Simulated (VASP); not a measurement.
Crystal: GePd.

```
Ge Pd
1.0
     5.78200    0.00000    0.00000
     0.00000    3.48100    0.00000
     0.00000    0.00000    6.25900
Ge Pd
4 4
Direct
  0.81000 0.75000 0.57500
  0.19000 0.25000 0.42500
  0.69000 0.25000 0.07500
  0.31000 0.75000 0.92500
  0.99500 0.75000 0.16600
  0.00500 0.25000 0.83400
  0.50500 0.25000 0.66600
  0.49500 0.75000 0.33400
```

| Item | Value |
| --- | --- |
| Program | VASP 6.6.1 |
| Task | relaxation of cell and atoms |
| Functional | r2SCAN |
| Potentials or basis | VASP PAW PBE potentials, release 64 (Ge_d, Pd) |
| Cutoff | 600 eV |
| k mesh | 8 × 12 × 6 |
| Occupations | methfessel-paxton, width 0.1 eV |
| Spin | no spin polarisation |

At the start: pressure 7.0 GPa; volume 15.75 Å³/atom.

Question: Where does the relaxation end?

Answer: Over 16 steps the energy falls by 100.0 meV/atom and the volume is 16.15 Å³/atom (+2.6 %); space group Pnma (No. 62, to 0.05 Å).

Step by step:
| step | energy change (eV) | largest force (eV/Å) | pressure (GPa) | volume (Å³) |
| --- | --- | --- | --- | --- |
| 1 | 0.0000 | 2.4160 | 6.95 | 125.98 |
| 2 | -0.4267 | 0.3488 | -9.28 | 138.84 |
| 3 | -0.5703 | 0.7973 | -4.97 | 133.96 |
| 4 | -0.7706 | 0.1819 | 1.32 | 127.64 |
| 5 | -0.7716 | 0.1664 | 0.84 | 128.03 |
| 6 | -0.7888 | 0.1445 | 0.08 | 128.78 |
| 7 | -0.7928 | 0.1546 | -0.51 | 129.43 |
| 8 | -0.7967 | 0.0899 | 0.45 | 128.73 |
| 9 | -0.7968 | 0.0952 | 0.32 | 128.83 |
| 10 | -0.7990 | 0.0540 | -0.09 | 129.24 |
| 11 | -0.7990 | 0.0494 | -0.21 | 129.36 |
| 12 | -0.7997 | 0.0266 | 0.09 | 129.10 |
| 13 | -0.7997 | 0.0264 | 0.13 | 129.10 |
| 14 | -0.7999 | 0.0081 | -0.08 | 129.28 |
| 15 | -0.7999 | 0.0105 | -0.02 | 129.23 |
| 16 | -0.7999 | 0.0092 | -0.04 | 129.24 |

Final structure:
```cif
data_structure
_symmetry_space_group_name_H-M 'P 1'
_symmetry_Int_Tables_number 1
_cell_length_a 5.7835
_cell_length_b 3.5576
_cell_length_c 6.2812
_cell_angle_alpha 90.000
_cell_angle_beta 90.000
_cell_angle_gamma 90.000
_cell_volume 129.24
loop_
_atom_site_label
_atom_site_type_symbol
_atom_site_fract_x
_atom_site_fract_y
_atom_site_fract_z
_atom_site_occupancy
Ge1 Ge 0.81455 0.75000 0.57774 1
Ge2 Ge 0.18545 0.25000 0.42226 1
Ge3 Ge 0.68545 0.25000 0.07774 1
Ge4 Ge 0.31455 0.75000 0.92226 1
Pd1 Pd 0.99651 0.75000 0.19105 1
Pd2 Pd 0.00349 0.25000 0.80895 1
Pd3 Pd 0.50349 0.25000 0.69105 1
Pd4 Pd 0.49651 0.75000 0.30895 1
```

Caveat: the PAW data sets were made with another functional, which shifts forces and pressure a little.

Timing: the r2SCAN cell relaxation behind this (8 atoms in its input) needed 69 min on 4 MPI ranks of Intel Xeon 6975P-C (Granite Rapids). Launch command: `mpirun -np 4 vasp_std > vasp.out`. The host was shared with other jobs.
